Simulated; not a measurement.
Write the native input for the program that does the following.

| Item | Value |
| --- | --- |
| Task | relaxation of cell and atoms |
| Functional | PBEsol |
| Dispersion | D3(BJ)-ATM |
| Potentials or basis | built-in PAW |
| Cutoff | 420 eV (not typed: the program's choice for these potentials) |
| k mesh | 7 × 7 × 7 |
| Occupations | fermi-dirac, width 0.05 eV |
| Spin | no spin polarisation |

The system is TiHgO3.

```
Hg Ti O
1.0
     3.92131    0.00000    0.00000
     0.00000    3.92131    0.00000
     0.00000    0.00000    3.92131
Hg Ti O
1 1 3
Direct
  0.00000 0.00000 0.00000
  0.50000 0.50000 0.50000
  0.00000 0.50000 0.50000
  0.50000 0.00000 0.50000
  0.50000 0.50000 0.00000
```

The cell comes from a database or a generator and needn't be the stable form of this composition.

These files were run (other wordings do the same):

input.yaml

```yaml
crystal:
  lattice:
    - [3.921312, 0.0, 0.0]
    - [0.0, 3.921312, 0.0]
    - [0.0, 0.0, 3.921312]
  atoms:
    - { symbol: Hg, position: [0.0, 0.0, 0.0] }
    - { symbol: Ti, position: [0.5, 0.5, 0.5] }
    - { symbol: O, position: [0.0, 0.5, 0.5] }
    - { symbol: O, position: [0.5, 0.0, 0.5] }
    - { symbol: O, position: [0.5, 0.5, 0.0] }
hamiltonian:
  xc: pbesol
  pseudopotentials: { kind: paw }
  dispersion: d3bjatm
kpoints:
  mp_grid: { grid: [7, 7, 7] }
scf:
  occupations: { method: fermi_dirac, width: 0.05 }
output:
  forces: true
  stress: true
  eigenvalues: true
  write_density: true
  write_potential: true
  elf: true
  volumetric_format: npy
relax:
  f_tol: 0.01
  max_steps: 40
  cell: { stress_tol: 0.05 }
```

Potentials or basis: built-in PAW.

Launch:

```console
$ dft run input.yaml --threads 2 --pin off --max-ram 5632MiB --backend cpu --events-out ev --progress --plain --runs-dir out
```

It gave:

```
Relaxed volume                         : 11.37 Å³/atom
Relaxed cell                           : a = 3.845 Å, b = 3.845 Å, c = 3.845 Å, α = 90.00°, β = 90.00°, γ = 90.00°
Space group after relaxing (to 0.05 Å) : Pm-3m (No. 221)
Energy gained by relaxing              : 23.6 meV/atom
Ionic steps                            : 7
Pressure after relaxing                : 0.0 GPa
Band gap on the k mesh                 : none (metal or under the smearing width)
```

Caveat: the plane-wave basis is chosen anew once the cell has moved, so the energies of steps on either side of that aren't comparable; the pressure holds a Pulay correction of +0.7 GPa for the finite cutoff; semilocal functionals often make such compounds metallic where correlation or magnetic order opens a gap, which also shifts bond lengths; pairwise dispersion overbinds metals, which lowers pressure and volume; the PAW data sets come from PBE, with cores solved anew for the run's functional, which leaves a small shift of forces and pressure.

Wall time 10 s on 2 threads of Arm Neoverse V2, with other jobs on the host, peak memory 0.37 GiB.
